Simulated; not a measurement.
A plane-wave DFT run (scalar-relativistic PAW potentials unless the input names others): input and command.

```yaml
crystal:
  lattice:
    - [0.0, 3.1269845889, 3.1269845889]
    - [3.1269845889, 0.0, 3.1269845889]
    - [3.1269845889, 3.1269845889, 0.0]
  atoms:
    - { symbol: Ga, position: [0.25, 0.25, 0.25] }
    - { symbol: Bi, position: [0.0, 0.0, 0.0] }
basis:
  ecutwfc: 420
kpoints:
  mp_grid: { grid: [12, 12, 12] }
hamiltonian:
  xc: pbe
  hubbard: { sites: [{ species: Bi, l: p, u_eff: 20.0 }] }
scf:
  occupations: { method: gaussian, width: 0.1 }
  max_iter: 100
output:
  forces: true
  eigenvalues: true
  stress: true
```

```bash
dft run input.yaml --threads 1 --pin off --max-ram 2560MiB --backend cpu --events-out ev --progress --plain --runs-dir out
```

Abridged log:
```
Basis set: ecut = 420 eV, 1243 PW (Γ), exchange–correlation on 60×60×60 points (8 copies of the dense FFT grid, shifted against one another)
Bands: 18, of which v1, the nominal top of the filled ones, is band 14 counted from 1 (13 counted from 0)
Symmetry: 24 space group operations
k-points: 72 of 1728 (time reversal used)
SCF iter   1: F=—  HF=-16164.553159 eV  |F-HF|=—  |Δ(HF+E_count)|=         —  Δρ=2.43e-2  dr2=3.49e-1  ethr=1.23e-3  ⟨swp⟩=1.0  Hψ=7703  notcnv=0
SCF iter   2: F=—  HF=-16164.533616 eV  |F-HF|=—  |Δ(HF+E_count)|=   1.95e-2  Δρ=1.55e-2  dr2=1.40e-1  ethr=1.23e-3  ⟨swp⟩=2.0  Hψ=1573  notcnv=0
SCF iter   3: F=—  HF=-16164.644661 eV  |F-HF|=—  |Δ(HF+E_count)|=   1.11e-1  Δρ=8.85e-3  dr2=7.43e-2  ethr=5.02e-4  ⟨swp⟩=2.8  Hψ=2493  notcnv=0
SCF iter   4: F=—  HF=-16164.735672 eV  |F-HF|=—  |Δ(HF+E_count)|=   9.10e-2  Δρ=8.74e-3  dr2=1.08e-1  ethr=2.66e-4  ⟨swp⟩=2.9  Hψ=2523  notcnv=0
SCF iter   5: F=—  HF=-16164.773869 eV  |F-HF|=—  |Δ(HF+E_count)|=   3.82e-2  Δρ=8.69e-3  dr2=7.16e-2  ethr=2.66e-4  ⟨swp⟩=2.0  Hψ=2292  notcnv=0
SCF iter   6: F=—  HF=-16164.766795 eV  |F-HF|=—  |Δ(HF+E_count)|=   7.07e-3  Δρ=6.46e-3  dr2=2.92e-2  ethr=2.56e-4  ⟨swp⟩=2.7  Hψ=2190  notcnv=0
SCF iter   7: F=—  HF=-16164.781687 eV  |F-HF|=—  |Δ(HF+E_count)|=   1.49e-2  Δρ=2.54e-3  dr2=6.58e-3  ethr=1.04e-4  ⟨swp⟩=3.2  Hψ=2916  notcnv=0
SCF iter   8: F=—  HF=-16164.786567 eV  |F-HF|=—  |Δ(HF+E_count)|=   4.88e-3  Δρ=7.26e-4  dr2=7.24e-4  ethr=2.35e-5  ⟨swp⟩=3.0  Hψ=3152  notcnv=0
SCF iter   9: F=—  HF=-16164.787211 eV  |F-HF|=—  |Δ(HF+E_count)|=   6.45e-4  Δρ=2.79e-4  dr2=1.07e-4  ethr=2.58e-6  ⟨swp⟩=2.0  Hψ=1600  notcnv=0
SCF iter  10: F=—  HF=-16164.787399 eV  |F-HF|=—  |Δ(HF+E_count)|=   1.88e-4  Δρ=6.24e-5  dr2=3.58e-6  ethr=3.81e-7  ⟨swp⟩=2.2  Hψ=1810  notcnv=0
SCF iter  11: F=—  HF=-16164.787407 eV  |F-HF|=—  |Δ(HF+E_count)|=   7.89e-6  Δρ=1.39e-5  dr2=2.51e-7  ethr=1.28e-8  ⟨swp⟩=2.3  Hψ=2383  notcnv=0
SCF iter  12: F=-16164.787408 eV  HF=-16164.787408 eV  |F-HF|=3.96e-8  |Δ(HF+E_count)|=   7.61e-7  Δρ=5.51e-6  dr2=4.29e-8  ethr=3.57e-10  ⟨swp⟩=6.8  Hψ=5980  notcnv=0
SCF 1 converged in 12 iterations: F = -16164.787408 eV  dr2 = 4.29e-8
SCF converged after 12 iterations
Free energy (F): -16164.787408 eV
Harris-Foulkes:  -16164.787408 eV  (|F-HF|=3.96e-8)
Internal energy: -16164.787404 eV  (E = F + TS)
E sigma→0 (E₀):  -16164.787406 eV
Entropy (-TS):   -0.000004 eV (-0.002 meV/atom)
Fermi energy:    6.269596 eV
--- Forces (eV/Å), atoms counted from 1 ---
  atom   1  Ga     0.00000000     0.00000000     0.00000000
  atom   2  Bi     0.00000000     0.00000000     0.00000000
--- Stress (GPa, compression-positive) ---
        1.458113       0.000000       0.000000
        0.000000       1.458113       0.000000
        0.000000       0.000000       1.458113
  P = ⅓ Tr σ = 1.4581 GPa (14.581 kbar)
Occupation matrices written to <dir>
```

**Question.** Find the fault.

**Answer.** The fault is an enormous or negative U (hamiltonian.hubbard: not typed → {"sites": [{"species": "Bi", "l": "p", "u_eff": 20.0}]}, the first being the value of the sound run). Setting it back cures it. The run converged all the same, with an energy at zero smearing 7.4 eV/atom above the reference's (the Hamiltonian itself differs), pressure 1.46 GPa, largest force 0.000 eV/Å, gap on the mesh 0.37 eV, so convergence alone doesn't show that an input is right. A reference run from the same start on usual settings converged with pressure 4.15 GPa, largest force 0.000 eV/Å, no gap on the mesh.

Time: 15 s on 1 thread of Arm Neoverse V1, on a shared host, peak memory 0.42 GiB.